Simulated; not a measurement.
**NaMgF3: the effect of functional**

Crystal: NaMgF3.

```
Mg Na F
1.0
     3.95084    0.00000    0.00000
     0.00000    3.95084    0.00000
     0.00000    0.00000    3.95084
Mg Na F
1 1 3
Direct
  0.50000 0.50000 0.50000
  0.00000 0.00000 0.00000
  0.00000 0.50000 0.50000
  0.50000 0.00000 0.50000
  0.50000 0.50000 0.00000
```

The cell comes from a database or a generator and needn't be the stable form of this composition.

Alike in all runs:

| Quantity | Value |
| --- | --- |
| Program | unnamed code |
| Task | band structure |
| Potentials or basis | all-electron LAPW, scalar-relativistic |
| Basis error allowed | 0.002 eV/atom |
| k mesh | 7 × 7 × 7 |
| Occupations | fermi-dirac, width 0.05 eV |
| Spin | no spin polarisation |

| functional | cutoff | gap on the mesh (eV) | pressure (GPa) |
| --- | --- | --- | --- |
| PBEsol | 340 eV (chosen from the basis error) | ? | ? |
| LDA | 340 eV (chosen from the basis error) | 5.66 | -6.4 |
| r2SCAN | 341 eV (chosen from the basis error) | 6.86 | -3.6 |

What does the run with functional PBEsol give?

gap on the mesh 5.87 eV; pressure -2.3 GPa.

A k mesh can miss the band edges.

Wall-clock times with 5 atoms in the input: PBEsol band structure, 11 s; LDA band structure, 12 s; r2SCAN band structure, 15 s. They ran on 4 threads of Intel Xeon at 2.5 GHz (Skylake/Cascade Lake). Each time covers all that its run computed. The hosts were shared, and the program was a development build.
